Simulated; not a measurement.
**One structure, 3 elements: K2S, K2Se, K2Te**

Plane-wave DFT with scalar-relativistic PAW potentials, cutoff 420 eV, Γ-centred meshes chosen by cell and gap, Gaussian smearing with energies taken to zero width. Every cell was relaxed (cell and atoms) in a run of its own, within the symmetry of its start. Functional: PBEsol.

All members share space group Fm-3m and the same sites; only the element on one set of sites changes (S, Se, Te). Members needn't be the stable form of their composition. Energies over the elements, where given, are against the elements' standard states in the same functional (H₂, N₂, O₂ and halogens uncorrected, Hg as a solid). The first member:

Space group Fm-3m (No. 225). a = 7.336 Å, b = 7.336 Å, c = 7.336 Å, α = 90.00°, β = 90.00°, γ = 90.00°
| atom | site | symmetry | x | y | z |
| --- | --- | --- | --- | --- | --- |
| K | 8c | -43m | 0.2500 | 0.7500 | 0.7500 |
| S | 4a | m-3m | 0.0000 | 0.0000 | 0.0000 |

| compound | V (Å³/atom) | a (Å) | gap on mesh (eV) | energy over elements (eV/atom) |
| --- | --- | --- | --- | --- |
| K2S | 32.90 | 7.336 | 2.35 | -1.080 |
| K2Te | 44.11 | 8.089 | 2.17 | -1.002 |

**Question.** Predict the member with Se.

**Answer.** V (Å³/atom) 36.72, a (Å) 7.610, gap on mesh (eV) 2.11, energy over elements (eV/atom) -1.089. Interpolating linearly in period between S and Te would give 38.50 Å³/atom (4.9 % too large) and a gap of 2.26 eV, with -1.041 eV/atom over the elements. Over the whole series the volume grows at each step down the group; the gap has no steady trend; binding against the elements is strongest for Se.

Spin-orbit coupling is left out, which matters for the bands of heavy elements.

Time and hardware: 7 timed runs behind this took 2.7 to 8.3 s of wall time each (median 4.3 s), on 1 to 8 threads of Arm Neoverse V2 (where recorded). Some hosts were shared, so the times are rough. The program was a development build.
